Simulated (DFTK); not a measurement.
**HgS in DFTK: the effect of strain**

Crystal: HgS.

```
Hg S
1.0
     0.00000    2.92585    2.80882
     2.92585    0.00000    2.80882
     2.92585    2.92585    0.00000
Hg S
1 1
Direct
  0.00000 0.00000 0.00000
  0.75000 0.75000 0.75000
```

Measurements of this composition are mostly on another form, of space group No. 152.

The cell isn't the ideal one: strain = -0.04.

Alike in all runs:

```yaml
Program: DFTK 0.8.2
Task: band structure
Functional: PBE
Potentials_or_basis: dojo.nc.sr.pbe.v0_4_1.standard.upf (PBE)
Cutoff: 1061 eV
k_mesh: 6 × 6 × 6
Occupations: fermi-dirac, width 0.05 eV
Spin: no spin polarisation
Valence_electrons: Hg 20, S 6
SCF_tolerance_on_the_density: 1e-06
Strain: uniaxial z 0.04
```

Question: One run gave: pressure 1.6 GPa. Which strain did it use?
A. -0.02
B. -0.01
C. 0
D. 0.04
E. 0.01

Answer: D.

```csv
strain,pressure (GPa)
-0.04,7.3
-0.02,5.7
-0.01,4.9
0,4.2
0.01,3.5
0.02,2.9
0.04,1.6
```

Time and hardware: 7 timed runs behind this (PBE band structure; inputs of 2 atoms) needed 1.9 to 8.6 min of wall time each (median 3 min), on one thread of Intel Xeon 6975P-C (Granite Rapids). Launch command: `julia --threads=1 run.jl`. The hosts were shared with other jobs, which can slow a run.
